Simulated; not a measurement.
# Straining SnSe$_{2}$

Theory: DFT PBE, scalar-relativistic, plane waves, PAW. Settings: 420 eV cutoff, 12×12×4 k-mesh, Gaussian smearing of 0.02 eV, no spin polarisation.

The relaxed crystal:

```xyz
3
Lattice="3.8717 0.0000 0.0000 -1.9358 3.3530 0.0000 0.0000 0.0000 6.9711" Properties=species:S:1:pos:R:3 pbc="T T T"
Sn    0.0000    0.0000    0.0000
Se    1.9358    1.1177    5.3765
Se    0.0000    2.2353    1.5946
```

Deformation: uniaxial strain along a, with the lengths of b and c and the atoms relaxed and the angles held, all within the symmetry that the strain leaves. Energies are extrapolated to zero smearing. Stress is positive in compression, on the Cartesian axes of the cell above. Gaps are Kohn–Sham gaps over the whole zone.

Strains computed: -6.0, -4.0, -2.0, +2.0, +4.0, +6.0 %.

Question: At which strain does the energy stand 22.0 meV/atom over the relaxed crystal with σxx = -3.68, σyy = 0.00, σzz = 0.00, σyz = -0.02, σxz = 0.00, σxy = 0.00 GPa?

Answer: +6.0 %. The gap there is 0.44 eV against 0.68 unstrained.

Time and hardware: 14 of the runs behind this (inputs of 3 atoms) took 7.6 s to 3.4 min of wall time each (median 44 s), on one thread of Intel Xeon Platinum 8375C (Ice Lake) or Intel Xeon Platinum 8488C (Sapphire Rapids). The hosts were shared, so the times are rough. The program was a development build.
